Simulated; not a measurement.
Input of a run:

File input.yaml:

```yaml
crystal:
  lattice:
    - [2.34464976, -1.71339982, 0.0]
    - [2.34464976, 1.71339982, 0.0]
    - [-0.86054991, 0.0, 5.05943948]
  atoms:
    - { symbol: Cu, position: [0.0032, 0.4968, 0.0] }
    - { symbol: Cu, position: [0.4968, 0.0032, 0.5] }
    - { symbol: O, position: [0.5714, 0.4056, 0.2537] }
    - { symbol: O, position: [0.4056, 0.5714, 0.7537] }
hamiltonian:
  xc: pbe
  pseudopotentials: { kind: paw }
kpoints:
  mp_grid: { grid: [10, 10, 5] }
scf:
  occupations: { method: fermi_dirac, width: 0.05 }
basis:
  ecutwfc: "800 eV"
output:
  forces: true
  stress: true
  eigenvalues: true
  write_density: true
  write_potential: true
  elf: true
  volumetric_format: npy
```

Potentials or basis: built-in PAW.

The run is started by

```bash
$ dft run input.yaml --threads 2 --pin off --max-ram 5632MiB --backend cpu --events-out ev --progress --plain --runs-dir out
```

(1) Estimate the pressure.

(2) What does it give for the largest force?

(3) What does it give for the band gap on the k mesh?

Results:

(1) 5.7 GPa.

(2) 0.761 eV/Å.

(3) none (metal or under the smearing width).

Caveat: the run has no spin polarisation; semilocal functionals often make such compounds metallic where correlation or magnetic order opens a gap, which also shifts bond lengths.

Run time: the PBE single point behind this (4 atoms in its input) took 22 s on 2 threads of Arm Neoverse V2, with a peak memory of 0.57 GiB. The host was shared, so the time is rough. The program was a development build.
